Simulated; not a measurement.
# LiPb: one cell under several functionals

How much do pressure and electronic structure of LiPb hang on the functional? The cell is held and solved under LDA, PBEsol, r²SCAN.

Computed with an electronic-structure code (DFT, scalar-relativistic, functionals as named in each step, unless a step's input says otherwise).

## 1. The starting structure

Symmetry: Pm-3m, No. 221, cubic system. The conventional cell has a = 3.522 Å, b = 3.522 Å, c = 3.522 Å, α = 90.00°, β = 90.00°, γ = 90.00°. Around Li (site symmetry m-3m) lie 8 Pb at 3.05 Å. Around Pb (site symmetry m-3m) lie 8 Li at 3.05 Å.

As a file:

```cif
data_structure
_symmetry_space_group_name_H-M 'Pm-3m'
_symmetry_Int_Tables_number 221
_cell_length_a 3.5220
_cell_length_b 3.5220
_cell_length_c 3.5220
_cell_angle_alpha 90.000
_cell_angle_beta 90.000
_cell_angle_gamma 90.000
_cell_volume 43.69
loop_
_atom_site_label
_atom_site_type_symbol
_atom_site_symmetry_multiplicity
_atom_site_Wyckoff_symbol
_atom_site_fract_x
_atom_site_fract_y
_atom_site_fract_z
_atom_site_occupancy
Li1 Li 1 b 0.50000 0.50000 0.50000 1
Pb1 Pb 1 a 0.00000 0.00000 0.00000 1
```

The file gives the conventional cell by its symmetry; the runs use the cell typed in the input.

Atoms are numbered in the order of the input: Li1, Pb2.

## 2. LDA, LAPW

File input.yaml:

```yaml
crystal:
  lattice:
    - [3.522, 0.0, 0.0]
    - [0.0, 3.522, 0.0]
    - [0.0, 0.0, 3.522]
  atoms:
    - { symbol: Li, position: [0.5, 0.5, 0.5] }
    - { symbol: Pb, position: [0.0, 0.0, 0.0] }
kpoints:
  mp_grid: { grid: [10, 10, 10] }
  band_path:
    path:
      - [0.0, 0.0, 0.0]
      - [0.0, 0.5, 0.0]
      - [0.5, 0.5, 0.0]
      - [0.0, 0.0, 0.0]
      - [0.5, 0.5, 0.5]
      - [0.0, 0.5, 0.0]
      - [0.5, 0.5, 0.5]
      - [0.5, 0.5, 0.0]
    npoints: 5
scf:
  occupations: { method: fermi_dirac, width: 0.03 }
hamiltonian:
  xc: lda
  pseudopotentials: { kind: all_electron, lapw: { basis_error: 0.0005 } }
output:
  forces: true
  stress: true
  eigenvalues: true
```

The log of the run, cut to the lines that bear on the results:

```text
LAPW: plane waves up to 6.569 Å⁻¹, error target 5.0e-4 eV per atom; small_component_spin mean_spin; Li in spheres of 1.289 Å, 3 of its electrons in bands, Dirac shells []; Pb in spheres of 1.761 Å, 36 of its electrons in bands, Dirac shells []
[...]
Pseudopotentials: kind: all_electron
Pseudopotential: Li, LAPW, valence charge 3, Koelling and Harmon's equation, gaussian nucleus
Pseudopotential: Pb, LAPW, valence charge 36, Koelling and Harmon's equation, gaussian nucleus
Functional definition: SPW92
[...]
Crystal: 2 atoms, lattice volume = 43.689 Å³
Basis set: ecut = 164.4221749395482 eV, 203 PW (Γ), exchange–correlation at level 2
Bands: 24, of which v1, the nominal top of the filled ones, is band 20 counted from 1 (19 counted from 0)
Symmetry: 48 space group operations
Space group: Pm-3m (ITA 221), of the structure as read, at distance tolerance 3.5e-5 Å
k-points: 56 of 1000
[...]
SCF iter   1: F=—  HF=-567965.118168 eV  |F-HF|=—  |Δ(HF+E_count)|=         —  Δρ=3.08e-3  dr2=2.69e-3  ethr=6.91e-6  ⟨swp⟩=3.9  Hψ=9288  notcnv=0
[...]
SCF iter   8: F=-567965.062304 eV  HF=-567965.062304 eV  |F-HF|=2.21e-9  |Δ(HF+E_count)|=   1.34e-8  Δρ=7.63e-6  dr2=3.70e-8  ethr=3.04e-9  ⟨swp⟩=2.0  Hψ=3897  notcnv=0
[...]
NSCF: frozen V_eff on 36 k-points
SCF converged after 8 iterations
Free energy (F): -567965.062304 eV
[...]
E sigma→0 (E₀):  -567965.061452 eV
Entropy (-TS):   -0.001704 eV (-0.852 meV/atom)
Fermi energy:    11.267716 eV
[...]
--- Forces (eV/Å), atoms counted from 1 ---
  atom   1  Li     0.00000000    -0.00000000    -0.00000000
  atom   2  Pb     0.00000000     0.00000000     0.00000000
[...]
--- Stress (GPa, compression-positive) ---
       -2.036229       0.000000       0.000000
        0.000000      -2.036229       0.000000
        0.000000       0.000000      -2.036229
  P = ⅓ Tr σ = -2.0362 GPa (-20.362 kbar)
--- Band table (eV; the first three rows and the last of 56) ---
  k-point 0: bands = ["-128.1469", "-117.2861", "-117.2843", "-117.2843", "-117.2843", "-117.2830", "-117.2830", "-117.2830", "-69.8359", "-69.8359", "-69.8359", "-34.3971", "-5.5063", "-5.5063", "-5.2472", "-5.2472", "-5.2472", "0.7089", "13.5615", "13.5615", "13.5615", "16.8906", [...]
[...]
```

It took 10 s on 1 thread, shared host.

Result: pressure -2.04 GPa; no gap.

## 3. LDA, PAW

Changes to input.yaml since step 2:

```diff
@@ -25,3 +25,3 @@
   xc: lda
-  pseudopotentials: { kind: all_electron, lapw: { basis_error: 0.0005 } }
+  pseudopotentials: { kind: paw }
 output:
@@ -30 +30,2 @@
   eigenvalues: true
+  efg: { contact_densities: true }
```

The log of the run, cut to the lines that bear on the results:

```text
Pb: output.efg is read without spin–orbit coupling, which moves field gradients at and beside such atoms by some per cent and up to a factor of two; PAW files take it under magnetization.noncollinear and magnetization.spin_orbit
[...]
Pseudopotentials: kind: paw
Pseudopotential: Li, paw, valence charge 3, recommended cutoff 420 eV (normal)
Pseudopotential: Pb, paw, valence charge 14, recommended cutoff 420 eV (normal)
Functional definition: SPW92
[...]
Crystal: 2 atoms, lattice volume = 43.689 Å³
Basis set: ecut = 420 eV, 847 PW (Γ)
Bands: 13, of which v1, the nominal top of the filled ones, is band 9 counted from 1 (8 counted from 0)
Symmetry: 48 space group operations
Space group: Pm-3m (ITA 221), of the structure as read, at distance tolerance 3.5e-5 Å
k-points: 56 of 1000
[...]
--- Forces (eV/Å), atoms counted from 1 ---
  atom   1  Li     0.00000000    -0.00000000     0.00000000
  atom   2  Pb    -0.00000000    -0.00000000    -0.00000000
[...]
--- Stress (GPa, compression-positive) ---
       -2.045863       0.000000       0.000000
        0.000000      -2.045863       0.000000
        0.000000       0.000000      -2.045863
  P = ⅓ Tr σ = -2.0459 GPa (-20.459 kbar)
--- PAW observables at the nuclei: V_zz in 10²¹ V/m², potentials from the cell's mean, atoms counted from 1 ---
  atom   1  Li V_zz =    -0.000000   η = 0.0000   by run symmetry: forbidden
            electrostatic potential = -170.313732 V   contact ρ = 91.343791 e/Å³
  atom   2  Pb V_zz =    -0.000000   η = 0.0000   by run symmetry: forbidden
            electrostatic potential = -17478.107045 V   contact ρ = 16468940.575500 e/Å³
--- Band table (eV; the first three rows and the last of 56) ---
  k-point 0: bands = ["-37.5803", "-8.7210", "-8.7210", "-8.4622", "-8.4622", "-8.4622", "-2.5047", "10.3478", "10.3478", "10.3478", "13.6706", "14.6905", "14.6905"]
[...]
```

Wall time 3.8 s (1 thread, shared host).

This run gives: pressure -2.05 GPa; no gap.

## 4. PBEsol, LAPW

Changes to input.yaml since step 3:

```diff
@@ -24,4 +24,4 @@
 hamiltonian:
-  xc: lda
-  pseudopotentials: { kind: paw }
+  xc: pbesol
+  pseudopotentials: { kind: all_electron, lapw: { basis_error: 0.0005 } }
 output:
@@ -30,2 +30 @@
   eigenvalues: true
-  efg: { contact_densities: true }
```

The log of the run, cut to the lines that bear on the results:

```text
LAPW: plane waves up to 6.567 Å⁻¹, error target 5.0e-4 eV per atom; small_component_spin mean_spin; Li in spheres of 1.289 Å, 3 of its electrons in bands, Dirac shells []; Pb in spheres of 1.761 Å, 36 of its electrons in bands, Dirac shells []
[...]
Pseudopotentials: kind: all_electron
Pseudopotential: Li, LAPW, valence charge 3, Koelling and Harmon's equation, gaussian nucleus
Pseudopotential: Pb, LAPW, valence charge 36, Koelling and Harmon's equation, gaussian nucleus
Functional definition: PBEsol
[...]
Crystal: 2 atoms, lattice volume = 43.689 Å³
Basis set: ecut = 164.31303309554076 eV, 203 PW (Γ), exchange–correlation at level 2
Bands: 24, of which v1, the nominal top of the filled ones, is band 20 counted from 1 (19 counted from 0)
Symmetry: 48 space group operations
Space group: Pm-3m (ITA 221), of the structure as read, at distance tolerance 3.5e-5 Å
k-points: 56 of 1000
[...]
the basis was enlarged: its passes take 35.8 KiB over the memory plan, 1 of 1 planned eigensolver slots
[...]
SCF iter   8: F=-568118.757000 eV  HF=-568118.757000 eV  |F-HF|=8.38e-9  |Δ(HF+E_count)|=   3.13e-8  Δρ=5.86e-6  dr2=3.17e-8  ethr=9.60e-10  ⟨swp⟩=2.0  Hψ=3897  notcnv=0
[...]
NSCF: frozen V_eff on 36 k-points
SCF converged after 8 iterations
Free energy (F): -568118.757000 eV
[...]
E sigma→0 (E₀):  -568118.756127 eV
Entropy (-TS):   -0.001746 eV (-0.873 meV/atom)
Fermi energy:    11.441447 eV
[...]
--- Forces (eV/Å), atoms counted from 1 ---
  atom   1  Li     0.00000000     0.00000000    -0.00000000
  atom   2  Pb     0.00000000    -0.00000000    -0.00000000
[...]
--- Stress (GPa, compression-positive) ---
       -0.451492       0.000000       0.000000
        0.000000      -0.451492       0.000000
        0.000000       0.000000      -0.451492
  P = ⅓ Tr σ = -0.4515 GPa (-4.515 kbar)
--- Band table (eV; the first three rows and the last of 56) ---
[... band rows left out ...]
[...]
```

It took 11 s on 1 thread, shared host.

In short: pressure -0.45 GPa; no gap.

## 5. PBEsol, PAW

Changes to input.yaml since step 4:

```diff
@@ -25,3 +25,3 @@
   xc: pbesol
-  pseudopotentials: { kind: all_electron, lapw: { basis_error: 0.0005 } }
+  pseudopotentials: { kind: paw }
 output:
@@ -30 +30,2 @@
   eigenvalues: true
+  efg: { contact_densities: true }
```

The log of the run, cut to the lines that bear on the results:

```text
Pb: output.efg is read without spin–orbit coupling, which moves field gradients at and beside such atoms by some per cent and up to a factor of two; PAW files take it under magnetization.noncollinear and magnetization.spin_orbit
[...]
Pseudopotentials: kind: paw
Pseudopotential: Li, paw, valence charge 3, recommended cutoff 420 eV (normal)
Pseudopotential: Pb, paw, valence charge 14, recommended cutoff 420 eV (normal)
Functional definition: PBEsol
[...]
Crystal: 2 atoms, lattice volume = 43.689 Å³
Basis set: ecut = 420 eV, 847 PW (Γ), exchange–correlation on 48×48×48 points (8 copies of the dense FFT grid, shifted against one another)
Bands: 13, of which v1, the nominal top of the filled ones, is band 9 counted from 1 (8 counted from 0)
Symmetry: 48 space group operations
Space group: Pm-3m (ITA 221), of the structure as read, at distance tolerance 3.5e-5 Å
k-points: 56 of 1000
[...]
--- Forces (eV/Å), atoms counted from 1 ---
  atom   1  Li     0.00000000    -0.00000000     0.00000000
  atom   2  Pb    -0.00000000     0.00000000     0.00000000
[...]
--- Stress (GPa, compression-positive) ---
       -0.449269       0.000000       0.000000
        0.000000      -0.449269       0.000000
        0.000000       0.000000      -0.449269
  P = ⅓ Tr σ = -0.4493 GPa (-4.493 kbar)
--- PAW observables at the nuclei: V_zz in 10²¹ V/m², potentials from the cell's mean, atoms counted from 1 ---
  atom   1  Li V_zz =    +0.000000   η = 0.0000   by run symmetry: forbidden
            electrostatic potential = -171.226659 V   contact ρ = 92.984170 e/Å³
  atom   2  Pb V_zz =    -0.000000   η = 0.0000   by run symmetry: forbidden
            electrostatic potential = -17478.168592 V   contact ρ = 16511580.800316 e/Å³
--- Band table (eV; the first three rows and the last of 56) ---
  k-point 0: bands = ["-37.7440", "-8.5818", "-8.5818", "-8.3240", "-8.3240", "-8.3240", "-2.3048", "10.5574", "10.5574", "10.5574", "13.8359", "14.7501", "14.7501"]
[...]
```

Run time: 4.3 s. Hardware: 1 thread, shared host.

Read from it: pressure -0.45 GPa; no gap.

## 6. r²SCAN, LAPW

Changes to input.yaml since step 5:

```diff
@@ -24,4 +24,4 @@
 hamiltonian:
-  xc: pbesol
-  pseudopotentials: { kind: paw }
+  xc: r2scan
+  pseudopotentials: { kind: all_electron, lapw: { basis_error: 0.0005 } }
 output:
@@ -30,2 +30 @@
   eigenvalues: true
-  efg: { contact_densities: true }
```

The log of the run, cut to the lines that bear on the results:

```text
LAPW: plane waves up to 6.566 Å⁻¹, error target 5.0e-4 eV per atom; small_component_spin mean_spin; Li in spheres of 1.289 Å, 3 of its electrons in bands, Dirac shells []; Pb in spheres of 1.761 Å, 36 of its electrons in bands, Dirac shells []
[...]
Pseudopotentials: kind: all_electron
Pseudopotential: Li, LAPW, valence charge 3, Koelling and Harmon's equation, gaussian nucleus
Pseudopotential: Pb, LAPW, valence charge 36, Koelling and Harmon's equation, gaussian nucleus
Functional definition: r2SCAN
[...]
Crystal: 2 atoms, lattice volume = 43.689 Å³
Basis set: ecut = 164.25144811724044 eV, 203 PW (Γ), exchange–correlation at level 3
Bands: 24, of which v1, the nominal top of the filled ones, is band 20 counted from 1 (19 counted from 0)
Symmetry: 48 space group operations
Space group: Pm-3m (ITA 221), of the structure as read, at distance tolerance 3.5e-5 Å
k-points: 56 of 1000
[...]
the basis was enlarged: its passes take 774.5 KiB over the memory plan, 1 of 1 planned eigensolver slots
[...]
SCF iter   9: F=-568340.067625 eV  HF=-568340.067625 eV  |F-HF|=9.78e-9  |Δ(HF+E_count)|=   1.19e-7  Δρ=4.33e-6  dr2=8.28e-9  dr2_τ=6.24e-8  ethr=2.46e-10  ⟨swp⟩=2.9  Hψ=3997  notcnv=0
[...]
NSCF: frozen V_eff on 36 k-points
SCF converged after 9 iterations
Free energy (F): -568340.067625 eV
[...]
E sigma→0 (E₀):  -568340.066917 eV
Entropy (-TS):   -0.001416 eV (-0.708 meV/atom)
Fermi energy:    11.589100 eV
[...]
--- Forces (eV/Å), atoms counted from 1 ---
  atom   1  Li     0.00000000    -0.00000000    -0.00000000
  atom   2  Pb     0.00000000     0.00000000     0.00000000
[...]
--- Stress (GPa, compression-positive) ---
        0.502504       0.000000       0.000000
        0.000000       0.502504       0.000000
        0.000000       0.000000       0.502504
  P = ⅓ Tr σ = 0.5025 GPa (5.025 kbar)
--- Band table (eV; the first three rows and the last of 56) ---
[... band rows left out ...]
[...]
```

Wall time 14 s (1 thread, shared host).

Read from it: pressure 0.50 GPa; no gap.

## 7. r²SCAN, PAW

Changes to input.yaml since step 6:

```diff
@@ -25,3 +25,3 @@
   xc: r2scan
-  pseudopotentials: { kind: all_electron, lapw: { basis_error: 0.0005 } }
+  pseudopotentials: { kind: paw }
 output:
@@ -30 +30,2 @@
   eigenvalues: true
+  efg: { contact_densities: true }
```

The log of the run, cut to the lines that bear on the results:

```text
Pb: output.efg is read without spin–orbit coupling, which moves field gradients at and beside such atoms by some per cent and up to a factor of two; PAW files take it under magnetization.noncollinear and magnetization.spin_orbit
[...]
Pseudopotentials: kind: paw
Pseudopotential: Li, paw, valence charge 3, recommended cutoff 500 eV (meta_gga)
Pseudopotential: Pb, paw, valence charge 14, recommended cutoff 500 eV (meta_gga)
Functional definition: r2SCAN
[...]
Crystal: 2 atoms, lattice volume = 43.689 Å³
Basis set: ecut = 500 eV, 1141 PW (Γ), exchange–correlation on 108×108×108 points (64 copies of the dense FFT grid, shifted against one another)
Bands: 13, of which v1, the nominal top of the filled ones, is band 9 counted from 1 (8 counted from 0)
Symmetry: 48 space group operations
Space group: Pm-3m (ITA 221), of the structure as read, at distance tolerance 3.5e-5 Å
k-points: 56 of 1000
[...]
--- Forces (eV/Å), atoms counted from 1 ---
  atom   1  Li     0.00000000     0.00000000    -0.00000000
  atom   2  Pb    -0.00000000     0.00000000     0.00000000
[...]
--- Stress (GPa, compression-positive) ---
        0.493067      -0.000000       0.000000
       -0.000000       0.493067       0.000000
        0.000000       0.000000       0.493067
  P = ⅓ Tr σ = 0.4931 GPa (4.931 kbar)
--- PAW observables at the nuclei: V_zz in 10²¹ V/m², potentials from the cell's mean, atoms counted from 1 ---
  atom   1  Li V_zz =    +0.000000   η = 0.0000   by run symmetry: forbidden
            electrostatic potential = -171.991139 V   contact ρ = 94.035372 e/Å³
  atom   2  Pb V_zz =    +0.000000   η = 0.0000   by run symmetry: forbidden
            electrostatic potential = -17478.906713 V   contact ρ = 16525213.805450 e/Å³
--- Band table (eV; the first three rows and the last of 56) ---
  k-point 0: bands = ["-40.0245", "-9.2002", "-9.2002", "-8.9222", "-8.9222", "-8.9222", "-2.7906", "10.8241", "10.8241", "10.8241", "14.7080", "15.1943", "15.1943"]
[...]
```

Wall time 8.7 s (1 thread, shared host).

Result: pressure 0.49 GPa; no gap.

## 8. Functionals side by side

| run | pressure (GPa) | SCF cycles, all passes | time |
| --- | --- | --- | --- |
| LDA, LAPW | -2.04 | 8 | 10 s |
| LDA, PAW | -2.05 | 6 | 3.8 s |
| PBEsol, LAPW | -0.45 | 8 | 11 s |
| PBEsol, PAW | -0.45 | 7 | 4.3 s |
| r²SCAN, LAPW | 0.50 | 9 | 14 s |
| r²SCAN, PAW | 0.49 | 6 | 8.7 s |

## 9. Summary of results

| quantity | value |
| --- | --- |
| pressure, LDA (LAPW) | -2.04 GPa |
| pressure, PBEsol (LAPW) | -0.45 GPa |
| pressure, r²SCAN (LAPW) | 0.50 GPa |

In words: LAPW pressures run LDA (-2.0 GPa) < PBEsol (-0.5 GPa) < r²SCAN (0.5 GPa); a lower pressure means a smaller equilibrium volume. Over the pairs set side by side here (LDA, PBEsol, r²SCAN), PAW stays within 0.01 GPa of LAPW. Spin-orbit coupling is left out, though the cell holds Pb; in elements this heavy it can shift bands and gaps by tenths of an eV.
